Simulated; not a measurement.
# TiO2 (I4_1/amd): the listed cell

Aim: the state of TiO2 (I4_1/amd) with the cell held as listed.

Program: an electronic-structure code. Level of theory: DFT PBE, scalar-relativistic, plane waves, PAW. These are calculated values, not measurements.

1 further run of the same task is left out (set aside as unsound or not needed).

### 1 The structure to begin with

Symmetry: I4_1/amd, No. 141, tetragonal system. Conventional cell: a = 3.784 Å, b = 3.784 Å, c = 9.515 Å, α = 90.00°, β = 90.00°, γ = 90.00°. Ti (site symmetry -4m2) is surrounded by 6 O at 1.93 to 1.98 Å. Around O (site symmetry 2mm) lie 3 Ti at 1.93 to 1.98 Å.

Coordinates:

```xyz
6
Lattice="-1.8921 1.8921 4.7573 1.8921 -1.8921 4.7573 1.8921 1.8921 -4.7573" Properties=species:S:1:pos:R:3 pbc="T T T"
Ti    0.0000    0.0000    0.0000
Ti    0.0000    1.8921    2.3786
O     0.0000    0.0000    1.9800
O     0.0000    1.8921    4.3586
O     0.0000    1.8921    0.3987
O     0.0000    0.0000    7.5346
```

### 2 The listed cell

input.yaml reads:

```yaml
crystal:
  lattice:
    - [-1.8921, 1.8921, 4.7573]
    - [1.8921, -1.8921, 4.7573]
    - [1.8921, 1.8921, -4.7573]
  atoms:
    - { symbol: Ti, position: [0.0, 0.0, 0.0] }
    - { symbol: Ti, position: [0.75, 0.25, 0.5] }
    - { symbol: O, position: [0.2081, 0.2081, 0.0] }
    - { symbol: O, position: [0.9581, 0.4581, 0.5] }
    - { symbol: O, position: [0.5419, 0.0419, 0.5] }
    - { symbol: O, position: [0.7919, 0.7919, 0.0] }
basis:
  ecutwfc: 420
  ecutrho_ratio: 4
kpoints:
  mp_grid: { grid: [10, 10, 10] }
hamiltonian:
  xc: pbe
scf:
  occupations: { method: gaussian, width: 0.05 }
output:
  forces: true
  stress: true
  eigenvalues: true
relax:
  f_tol: 0.01
  max_steps: 40
  cell: { stress_tol: 0.1, fix: [volume] }
```

Run with:

```bash
> dft run input.yaml --threads 4 --pin off --max-ram 10240MiB --backend cpu --events-out ev --progress --plain --runs-dir out
```

**Question.** What will these runs give? Wanted: volume; pressure; conventional cell; gap on the mesh.

The runs gave:

```
         quantity                                                                      value
           volume                                                             11.354 Å³/atom
         pressure                                                                   4.82 GPa
conventional cell  a = 3.784 Å, b = 3.784 Å, c = 9.515 Å, α = 90.00°, β = 90.00°, γ = 90.00°
  gap on the mesh                                                                    2.12 eV
```

**Reading.** Held at the listed cell, this level shows 4.8 GPa, so it wants a larger volume.

These are semilocal Kohn-Sham gaps, which aren't the measured quantity. Such gaps usually fall short of the measured ones.

**Sources of the measured values.**

**Q: What are the cell and the bond lengths?**

A: Anatase is tetragonal, space group I4₁/amd, with compiled cell edges a = 3.7842 Å and c = 9.5146 Å [6]. A compiled EXAFS result, taken at the Ti K edge, puts the six nearest oxygens at an average of 1.97 Å from titanium [7]; the shell in fact consists of four shorter and two slightly longer bonds. The handbook density of 3.84 g/cm³ [8] is a little over 1% below what this cell implies for stoichiometric TiO₂. The density therefore suits a rough check only.

**Q: Where does direct optical absorption set in?**

A: Ellipsometry at 20 K on an undoped single crystal shows a sharp peak at 3.79 eV for light polarized perpendicular to c, with an Urbach tail below it, and a broader feature at 4.61 eV [5]. For light polarized along c the peak is at 4.13 eV [5]. The 3.79 and 4.13 eV peaks stay in place in a crystal n-doped to 2 × 10¹⁹ cm⁻³ [5]. The source reports strongly bound excitons in anatase [5], so the 3.79 eV peak is not the direct quasiparticle gap, which lies higher by roughly 0.2 eV. The smallest gap is indirect and lies below the peak.

**Q: Where are the Raman lines?**

A: In a commercial powder with crystallites of about 200 nm, excited at 514.5 nm, the Eg modes are at 143.0 (at 298 K), 197.8 and 638.4 cm⁻¹, and the lower B1g mode is at 394.8 cm⁻¹, all at room temperature and within ±0.6 cm⁻¹ [2]. A single position, 516.1 cm⁻¹, is given for both A1g and the upper B1g mode [2], so it cannot test the splitting between them.

**Q: How do the infrared modes respond to strain?**

A: Single-crystal values quoted from earlier work put the two transverse Eu modes at 262.0 and 435 cm⁻¹, and the A2u mode at 367 cm⁻¹ [9]. Epitaxial films on (110) NdGaO₃, stretched in the plane and compressed along c, have lower Eu frequencies at room temperature. In a 20 nm film strained by 1.67% along a and 1.44% along b, the lower mode is at 242.7 or 244.6 cm⁻¹, depending on polarization, and the upper one at 425.8 or 424.9 cm⁻¹ [9]. In films of 80 and 100 nm, with strains of 0.8% or less, the lower mode lies between 252.8 and 257.3 cm⁻¹ [9]. The source regards the shifts in these two films as equal within error, and argues from the small Eu shifts that a dramatic softening of the A2u mode is unlikely [9].

**Q: What is its thermochemistry at room temperature?**

A: Compiled values give an enthalpy of formation from the elements of −224.6 kcal/mol at 298.15 K [1], a standard entropy of 49.9 J/(mol K) at 298 K [3] and a heat capacity Cp of 55.3 J/(mol K) at 298.15 K [4]. The enthalpy is too coarse a test for the energy difference between anatase and rutile, which is only a few kJ/mol.

Sources

[1] a printed reference work, on thermochemical properties of inorganic elements and compounds
[2] "Contactless Temperature Sensing at the Microscale Based on Titanium Dioxide Raman Thermometry" (2021, doi:10.3390/bios11040102)
[3] a printed reference work, on thermochemistry of titanium hydride, halides, oxides, carbide, nitride
[4] a printed reference work, on heat capacities of inorganic compounds
[5] "Strongly bound excitons in anatase TiO2 single crystals and nanoparticles" (2016, arXiv:1601.01244)
[6] a printed reference work, on octahedral connectivity and titanium dioxide polymorph structures
[7] a printed reference work, on structure of silica sonogels and aerogels
[8] a printed reference work, on physical properties and thermochemistry of common oxides
[9] "No clear evidence of ferroelectric order in tensile-strained anatase-TiO2 thin films grown on (110) NdGaO3 substrates" (2016, arXiv:1602.02571)

Cost: the PBE fixed-volume relaxation behind this (6 atoms in its input) needed 13 s (wall time) on 4 threads of Arm Neoverse V1, with a peak memory of 0.5 GiB. The host was shared, and the program was a development build.
